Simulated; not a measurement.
**GeS2: a one-atom displacement scan**

The task, for GeS2: map the energy as atom 3 (S) is pushed off its site.

Computed with an electronic-structure code (DFT PBEsol, scalar-relativistic, plane waves, PAW, unless a step's input says otherwise).

1 further run of the same task is left out (it didn't finish).

### Step 1. The system as given

The structure is tetragonal, space group P4_2/nmc (No. 137). The conventional cell has a = 3.471 Å, b = 3.471 Å, c = 11.070 Å, α = 90.00°, β = 90.00°, γ = 90.00°. Ge (site symmetry -4m2) is surrounded by 4 S at 2.24 Å. Around S (site symmetry 2mm) lie 2 Ge at 2.24 Å.

Structure file:

```
CELL_PARAMETERS angstrom
3.47058 0.00000 0.00000
0.00000 3.47058 0.00000
0.00000 0.00000 11.07014
ATOMIC_POSITIONS crystal
Ge 0.00000 0.00000 0.50000
Ge 0.50000 0.50000 0.00000
S 0.00000 0.50000 0.87170
S 0.00000 0.50000 0.37170
S 0.50000 0.00000 0.62830
S 0.50000 0.00000 0.12830
```

It goes back to an entry of the Materials Project, which need not be the stable form.

It is the result of an earlier relaxation at this level (volume 22.22 Å³/atom; gap on the mesh: 1.01 eV).

### Step 2. The reference cell

The reference gives a free energy of -12048.3535 eV, pressure 0.00 GPa, largest force 0.000 eV/Å and gap on the mesh 1.01 eV. It was computed beforehand with the settings of the runs below.

### Step 3. Next: a one-atom displacement scan

Atom 3 (S) is moved by x along the Cartesian unit vector (0.000, 1.000, 0.000); the cell and all other atoms stay fixed. Forces below are components along that vector, summed over the moved atoms. In a periodic cell its images move with it.

### Step 4. x = -0.600 Å

input.yaml

```yaml
crystal:
  lattice:
    - [3.470578854, 0.0, 0.0]
    - [0.0, 3.470578854, 0.0]
    - [0.0, 0.0, 11.070139553]
  atoms:
    - { symbol: Ge, position: [0.0, 0.0, 0.5] }
    - { symbol: Ge, position: [0.5, 0.5, 0.0] }
    - { symbol: S, position: [0.0, 0.3271181768, 0.8716955359] }
    - { symbol: S, position: [0.0, 0.5, 0.3716955359] }
    - { symbol: S, position: [0.5, 0.0, 0.6283044641] }
    - { symbol: S, position: [0.5, 0.0, 0.1283044641] }
basis:
  ecutwfc: 420
kpoints:
  mp_grid: { grid: [8, 8, 4] }
hamiltonian:
  xc: pbesol
scf:
  occupations: { method: gaussian, width: 0.05 }
output:
  forces: true
  stress: true
  eigenvalues: true
```

Started as:

```console
$ dft run input.yaml --threads 1 --pin off --max-ram 2560MiB --backend cpu --events-out ev --progress --plain --runs-dir out
```

The program printed (excerpt; [...] marks lines left out):

```text
Warning: RAYON_NUM_THREADS=1 ignored (pool sized by the plan → 1); use --threads N
[...]
Pseudopotentials: kind: paw
Pseudopotential: Ge, paw, valence charge 14, recommended cutoff 420 eV (normal), Ge.paw
Pseudopotential: S, paw, valence charge 6, recommended cutoff 420 eV (normal), S.paw
Functional definition: PBEsol
[...]
Crystal: 6 atoms, lattice volume = 133.339 Å³
Basis set: ecut = 420 eV, 2593 PW (Γ), exchange–correlation on 48×48×150 points (8 copies of the dense FFT grid, shifted against one another)
Bands: 32, of which v1, the nominal top of the filled ones, is band 26 counted from 1 (25 counted from 0)
Symmetry: 2 space group operations
Space group: Pm (ITA 6), of the structure as read, at distance tolerance 5.1e-5 Å
k-points: 90 of 256 (time reversal used)
[...]
SCF iter   1: F=—  HF=-12048.052897 eV  |F-HF|=—  |Δ(HF+E_count)|=         —  Δρ=4.07e-3  dr2=3.79e-2  ethr=1.77e-3  ⟨swp⟩=6.5  Hψ=12915  notcnv=0
[...]
SCF iter   8: F=-12048.041965 eV  HF=-12048.041965 eV  |F-HF|=7.12e-9  |Δ(HF+E_count)|=   9.79e-8  Δρ=2.71e-6  dr2=1.43e-8  ethr=1.92e-10  ⟨swp⟩=6.7  Hψ=10011  notcnv=0
[...]
SCF converged after 8 iterations
Free energy (F): -12048.041965 eV
[...]
E sigma→0 (E₀):  -12048.041965 eV
Fermi energy:    5.989632 eV
[...]
--- Forces (eV/Å), atoms counted from 1 ---
  atom   1  Ge     0.00000000     0.02215608     0.03752313
  atom   2  Ge     0.00000000    -0.68311994    -0.95482762
  atom   3  S      0.00000000     1.18899789     0.81957138
  atom   4  S      0.00000000    -0.03086060    -0.02041176
  atom   5  S      0.00000000    -0.05075625    -0.04262583
  atom   6  S      0.00000000    -0.44640883     0.16078825
[...]
--- Stress (GPa, compression-positive) ---
       -0.695585       0.000000       0.000000
        0.000000      -0.958464      -2.801674
        0.000000      -2.801674      -1.087564
  P = ⅓ Tr σ = -0.9139 GPa (-9.139 kbar)
--- Band table (eV; the first three rows and the last of 90) ---
[...]
```

Wall time 31 s (1 thread of Arm Neoverse V2, shared host); peak memory 0.52 GiB.

### Step 5. At x = 0.480 Å

Changes to input.yaml since step 4:

```diff
@@ -8,3 +8,3 @@
     - { symbol: Ge, position: [0.5, 0.5, 0.0] }
-    - { symbol: S, position: [0.0, 0.3271181768, 0.8716955359] }
+    - { symbol: S, position: [0.0, 0.6383054586, 0.8716955359] }
     - { symbol: S, position: [0.0, 0.5, 0.3716955359] }
```

Started as:

```console
$ dft run input.yaml --threads 1 --pin off --max-ram 2560MiB --backend cpu --events-out ev --progress --plain --runs-dir out
```

The program printed (excerpt; [...] marks lines left out):

```text
Warning: RAYON_NUM_THREADS=1 ignored (pool sized by the plan → 1); use --threads N
[...]
[... 4 set-up lines as earlier in the session ...]
[...]
Crystal: 6 atoms, lattice volume = 133.339 Å³
Basis set: ecut = 420 eV, 2593 PW (Γ), exchange–correlation on 48×48×150 points (8 copies of the dense FFT grid, shifted against one another)
Bands: 32, of which v1, the nominal top of the filled ones, is band 26 counted from 1 (25 counted from 0)
[... 2 set-up lines as earlier in the session ...]
k-points: 90 of 256 (time reversal used)
[...]
SCF iter   1: F=—  HF=-12048.176305 eV  |F-HF|=—  |Δ(HF+E_count)|=         —  Δρ=4.04e-3  dr2=3.62e-2  ethr=1.77e-3  ⟨swp⟩=6.5  Hψ=12940  notcnv=0
[...]
SCF iter   8: F=-12048.165557 eV  HF=-12048.165557 eV  |F-HF|=1.53e-9  |Δ(HF+E_count)|=   2.73e-8  Δρ=2.66e-6  dr2=1.46e-8  ethr=1.92e-10  ⟨swp⟩=4.1  Hψ=9295  notcnv=0
[...]
SCF converged after 8 iterations
Free energy (F): -12048.165557 eV
[...]
E sigma→0 (E₀):  -12048.165557 eV
Fermi energy:    6.102557 eV
[...]
--- Forces (eV/Å), atoms counted from 1 ---
  atom   1  Ge     0.00000000    -0.02205689     0.02569676
  atom   2  Ge     0.00000000     0.47069743    -0.66950973
  atom   3  S      0.00000000    -0.87585574     0.58525576
  atom   4  S      0.00000000     0.02062645    -0.01208672
  atom   5  S      0.00000000     0.05082850    -0.02973868
  atom   6  S      0.00000000     0.35575881     0.10038845
[...]
--- Stress (GPa, compression-positive) ---
       -0.518591       0.000000       0.000000
        0.000000      -0.568780       2.122832
        0.000000       2.122832      -0.810175
  P = ⅓ Tr σ = -0.6325 GPa (-6.325 kbar)
--- Band table (eV; the first three rows and the last of 90) ---
[...]
```

It took 33 s on 1 thread of Arm Neoverse V2, shared host; peak memory 0.52 GiB.

### Step 6. x = -0.360 Å

Changes to input.yaml since step 5:

```diff
@@ -8,3 +8,3 @@
     - { symbol: Ge, position: [0.5, 0.5, 0.0] }
-    - { symbol: S, position: [0.0, 0.6383054586, 0.8716955359] }
+    - { symbol: S, position: [0.0, 0.3962709061, 0.8716955359] }
     - { symbol: S, position: [0.0, 0.5, 0.3716955359] }
```

Started as:

```console
$ dft run input.yaml --threads 1 --pin off --max-ram 2560MiB --backend cpu --events-out ev --progress --plain --runs-dir out
```

The program printed (excerpt; [...] marks lines left out):

```text
[...]
SCF converged after 7 iterations
Free energy (F): -12048.253662 eV
[...]
E sigma→0 (E₀):  -12048.253662 eV
Fermi energy:    6.096302 eV
[...]
--- Forces (eV/Å), atoms counted from 1 ---
  atom   1  Ge     0.00000000     0.01939750     0.01509979
  atom   2  Ge     0.00000000    -0.29674333    -0.40475551
  atom   3  S      0.00000000     0.59967311     0.35826687
  atom   4  S      0.00000000    -0.01288376    -0.00625562
  atom   5  S      0.00000000    -0.04394674    -0.01763509
  atom   6  S      0.00000000    -0.26548003     0.05530123
[...]
--- Stress (GPa, compression-positive) ---
       -0.326822       0.000000       0.000000
        0.000000      -0.295642      -1.504083
        0.000000      -1.504083      -0.512683
  P = ⅓ Tr σ = -0.3784 GPa (-3.784 kbar)
--- Band table (eV; the first three rows and the last of 90) ---
[...]
```

Wall time 26 s (1 thread of Arm Neoverse V2, shared host); peak memory 0.52 GiB.

### Step 7. Point x = 0.240 Å

Changes to input.yaml since step 6:

```diff
@@ -8,3 +8,3 @@
     - { symbol: Ge, position: [0.5, 0.5, 0.0] }
-    - { symbol: S, position: [0.0, 0.3962709061, 0.8716955359] }
+    - { symbol: S, position: [0.0, 0.5691527293, 0.8716955359] }
     - { symbol: S, position: [0.0, 0.5, 0.3716955359] }
@@ -24 +24,5 @@
   eigenvalues: true
+  write_density: true
+  write_potential: true
+  elf: true
+  volumetric_format: npy
```

Started as:

```console
$ dft run input.yaml --threads 1 --pin off --max-ram 2560MiB --backend cpu --events-out ev --progress --plain --runs-dir out
```

The program printed (excerpt; [...] marks lines left out):

```text
[...]
SCF converged after 7 iterations
Free energy (F): -12048.311235 eV
[...]
E sigma→0 (E₀):  -12048.311235 eV
Fermi energy:    6.089878 eV
[...]
--- Forces (eV/Å), atoms counted from 1 ---
  atom   1  Ge     0.00000000    -0.01442032     0.00689080
  atom   2  Ge     0.00000000     0.16617150    -0.18949991
  atom   3  S      0.00000000    -0.36705841     0.16917362
  atom   4  S      0.00000000     0.00728464    -0.00242936
  atom   5  S      0.00000000     0.03191737    -0.00813679
  atom   6  S      0.00000000     0.17610123     0.02401129
[...]
--- Stress (GPa, compression-positive) ---
       -0.157536       0.000000       0.000000
        0.000000      -0.122930       0.953243
        0.000000       0.953243      -0.249448
  P = ⅓ Tr σ = -0.1766 GPa (-1.766 kbar)
--- Band table (eV; the first three rows and the last of 90) ---
[...]
```

Run time: 39 s. Hardware: 1 thread of Arm Neoverse V2, shared host; peak memory 0.51 GiB.

Density in a lattice plane of the grid's cell (edges 3.47 and 11.07 Å, at 0.000 of the third edge), which holds Ge and S.

Ten even steps from ' ' (0.02 e/Å³) to '@' (56.81 e/Å³):
```
                
                
                
                
                
                
                
                
                
@@..          ..
                
                
                
                
                
                
                
                
                
                
```
Columns run along the first of these edges and rows up along the second, over one cell in 8 and 20 even steps from the bottom left corner. Atoms in the plane (fractional): Ge at (0.00, 0.50), S at (0.50, 0.63), S at (0.50, 0.13).

ELF in the same plane.

Ten even steps from ' ' (0.01) to '@' (0.93):
```
                
::..          ..
::..          ..
                
    ..++##++..  
  ..##@@@@@@##..
  --##++..++##--
::++%%**..**%%++
..--**%%##%%**--
    --==--==--  
..::::..  ..::::
::::..      ..::
                
                
    ::**##**::  
  ==@@@@@@@@@@==
  **@@%%..%%@@**
  ++@@##..##@@++
  ::**######**::
    ..::--::..  
```
Columns run along the first of these edges and rows up along the second, over one cell in 8 and 20 even steps from the bottom left corner. Atoms in the plane (fractional): Ge at (0.00, 0.50), S at (0.50, 0.63), S at (0.50, 0.13).

Both are smooth fields of the valence electrons: close to the nuclei they are not physical.

Maxima of ELF outside the ion cores: 0.94 beside S, off the lines to its neighbours, 0.9 Å from S; 0.85 on the S–Ge line, 0.9 Å from S.

### Step 8. At x = -0.120 Å

Changes to input.yaml since step 7:

```diff
@@ -8,3 +8,3 @@
     - { symbol: Ge, position: [0.5, 0.5, 0.0] }
-    - { symbol: S, position: [0.0, 0.5691527293, 0.8716955359] }
+    - { symbol: S, position: [0.0, 0.4654236354, 0.8716955359] }
     - { symbol: S, position: [0.0, 0.5, 0.3716955359] }
@@ -24,5 +24 @@
   eigenvalues: true
-  write_density: true
-  write_potential: true
-  elf: true
-  volumetric_format: npy
```

Started as:

```console
$ dft run input.yaml --threads 1 --pin off --max-ram 2560MiB --backend cpu --events-out ev --progress --plain --runs-dir out
```

The program printed (excerpt; [...] marks lines left out):

```text
Warning: RAYON_NUM_THREADS=1 ignored (pool sized by the plan → 1); use --threads N
[...]
[... 4 set-up lines as earlier in the session ...]
[...]
Crystal: 6 atoms, lattice volume = 133.339 Å³
Basis set: ecut = 420 eV, 2593 PW (Γ), exchange–correlation on 48×48×150 points (8 copies of the dense FFT grid, shifted against one another)
Bands: 32, of which v1, the nominal top of the filled ones, is band 26 counted from 1 (25 counted from 0)
[... 2 set-up lines as earlier in the session ...]
k-points: 90 of 256 (time reversal used)
[...]
SCF iter   1: F=—  HF=-12048.353568 eV  |F-HF|=—  |Δ(HF+E_count)|=         —  Δρ=3.97e-3  dr2=3.38e-2  ethr=1.77e-3  ⟨swp⟩=6.4  Hψ=12850  notcnv=0
[...]
SCF iter   7: F=-12048.343291 eV  HF=-12048.343291 eV  |F-HF|=1.53e-8  |Δ(HF+E_count)|=   4.46e-7  Δρ=3.20e-6  dr2=1.37e-8  ethr=1.92e-10  ⟨swp⟩=7.8  Hψ=11025  notcnv=0
[...]
SCF converged after 7 iterations
Free energy (F): -12048.343291 eV
[...]
E sigma→0 (E₀):  -12048.343291 eV
Fermi energy:    6.089202 eV
[...]
--- Forces (eV/Å), atoms counted from 1 ---
  atom   1  Ge     0.00000000     0.00768483     0.00174653
  atom   2  Ge     0.00000000    -0.07253339    -0.04888603
  atom   3  S      0.00000000     0.17249732     0.04407965
  atom   4  S      0.00000000    -0.00323663    -0.00032517
  atom   5  S      0.00000000    -0.01669503    -0.00229963
  atom   6  S      0.00000000    -0.08771547     0.00568348
[...]
--- Stress (GPa, compression-positive) ---
       -0.042247       0.000000       0.000000
        0.000000      -0.030294      -0.460130
        0.000000      -0.460131      -0.068977
  P = ⅓ Tr σ = -0.0472 GPa (-0.472 kbar)
--- Band table (eV; the first three rows and the last of 90) ---
[...]
```

It took 26 s on 1 thread of Arm Neoverse V2, shared host; peak memory 0.52 GiB.

### Step 9. Point x = 0.540 Å

Changes to input.yaml since step 8:

```diff
@@ -8,3 +8,3 @@
     - { symbol: Ge, position: [0.5, 0.5, 0.0] }
-    - { symbol: S, position: [0.0, 0.4654236354, 0.8716955359] }
+    - { symbol: S, position: [0.0, 0.6555936409, 0.8716955359] }
     - { symbol: S, position: [0.0, 0.5, 0.3716955359] }
```

Started as:

```console
$ dft run input.yaml --threads 1 --pin off --max-ram 2560MiB --backend cpu --events-out ev --progress --plain --runs-dir out
```

The program printed (excerpt; [...] marks lines left out):

```text
[...]
SCF converged after 8 iterations
Free energy (F): -12048.108464 eV
[...]
E sigma→0 (E₀):  -12048.108464 eV
Fermi energy:    6.055877 eV
[...]
--- Forces (eV/Å), atoms counted from 1 ---
  atom   1  Ge     0.00000000    -0.02242799     0.03154247
  atom   2  Ge     0.00000000     0.57286006    -0.81142240
  atom   3  S      0.00000000    -1.02869534     0.70349244
  atom   4  S      0.00000000     0.02542369    -0.01592169
  atom   5  S      0.00000000     0.05175249    -0.03626171
  atom   6  S      0.00000000     0.40108125     0.12858405
[...]
--- Stress (GPa, compression-positive) ---
       -0.611309       0.000000       0.000000
        0.000000      -0.748416       2.455968
        0.000000       2.455968      -0.954809
  P = ⅓ Tr σ = -0.7715 GPa (-7.715 kbar)
--- Band table (eV; the first three rows and the last of 90) ---
[...]
```

It took 31 s on 1 thread of Arm Neoverse V2, shared host; peak memory 0.52 GiB.

### Step 10. At x = 0.420 Å

Changes to input.yaml since step 9:

```diff
@@ -8,3 +8,3 @@
     - { symbol: Ge, position: [0.5, 0.5, 0.0] }
-    - { symbol: S, position: [0.0, 0.6555936409, 0.8716955359] }
+    - { symbol: S, position: [0.0, 0.6210172763, 0.8716955359] }
     - { symbol: S, position: [0.0, 0.5, 0.3716955359] }
```

Started as:

```console
$ dft run input.yaml --threads 1 --pin off --max-ram 2560MiB --backend cpu --events-out ev --progress --plain --runs-dir out
```

The program printed (excerpt; [...] marks lines left out):

```text
Warning: RAYON_NUM_THREADS=1 ignored (pool sized by the plan → 1); use --threads N
[...]
[... 4 set-up lines as earlier in the session ...]
[...]
Crystal: 6 atoms, lattice volume = 133.339 Å³
Basis set: ecut = 420 eV, 2593 PW (Γ), exchange–correlation on 48×48×150 points (8 copies of the dense FFT grid, shifted against one another)
Bands: 32, of which v1, the nominal top of the filled ones, is band 26 counted from 1 (25 counted from 0)
[... 2 set-up lines as earlier in the session ...]
k-points: 90 of 256 (time reversal used)
[...]
SCF iter   1: F=—  HF=-12048.224359 eV  |F-HF|=—  |Δ(HF+E_count)|=         —  Δρ=4.02e-3  dr2=3.55e-2  ethr=1.77e-3  ⟨swp⟩=6.5  Hψ=12946  notcnv=0
[...]
SCF iter   8: F=-12048.213755 eV  HF=-12048.213755 eV  |F-HF|=1.44e-9  |Δ(HF+E_count)|=   8.70e-9  Δρ=2.47e-6  dr2=1.43e-8  ethr=1.92e-10  ⟨swp⟩=4.1  Hψ=9211  notcnv=0
[...]
SCF converged after 8 iterations
Free energy (F): -12048.213755 eV
[...]
E sigma→0 (E₀):  -12048.213755 eV
Fermi energy:    6.100067 eV
[...]
--- Forces (eV/Å), atoms counted from 1 ---
  atom   1  Ge     0.00000000    -0.02104017     0.02016662
  atom   2  Ge     0.00000000     0.37832608    -0.53272197
  atom   3  S      0.00000000    -0.73243542     0.46884333
  atom   4  S      0.00000000     0.01645780    -0.00886627
  atom   5  S      0.00000000     0.04815364    -0.02341604
  atom   6  S      0.00000000     0.31053797     0.07599660
[...]
--- Stress (GPa, compression-positive) ---
       -0.422153       0.000000       0.000000
        0.000000      -0.418471       1.805015
        0.000000       1.805015      -0.660457
  P = ⅓ Tr σ = -0.5004 GPa (-5.004 kbar)
--- Band table (eV; the first three rows and the last of 90) ---
[...]
```

It took 31 s on 1 thread of Arm Neoverse V2, shared host; peak memory 0.52 GiB.

### Step 11. All points together

The scan, with free energies counted from the undisturbed cell:

```tsv
x (Å)	ΔE (meV/cell)	force on the moved atoms (eV/Å)	pressure (GPa)	gap on the mesh (eV)
-0.600	311.6	1.189	-0.9	0.73
-0.360	99.9	0.600	-0.4	1.01
-0.120	10.2	0.172	0.0	1.02
0.000	0.0	0.000	0.0	1.01
0.240	42.3	-0.367	-0.2	1.02
0.420	139.8	-0.732	-0.5	1.00
0.480	188.0	-0.876	-0.6	0.99
0.540	245.1	-1.029	-0.8	0.88
```

Not run, since symmetry makes them alike: 0.600 repeats -0.600, -0.480 repeats 0.480, 0.360 repeats -0.360, -0.240 repeats 0.240, 0.120 repeats -0.120. Energy, pressure and gap are the same there.

### Step 12. Summary of results

| quantity | value |
| --- | --- |
| force constant along x, from the points at -0.120, 0 and 0.240 Å | 1.47 eV/Å² |

The restoring force grows by 1.47 eV/Å per Å near the site; for the mass of S against a rigid frame that is a vibration of about 112 cm⁻¹. The step of 0.24 Å is wide, so anharmonic terms mix in. No sampled point lies below the undisturbed cell. The gap on the mesh stays between 0.73 and 1.02 eV.
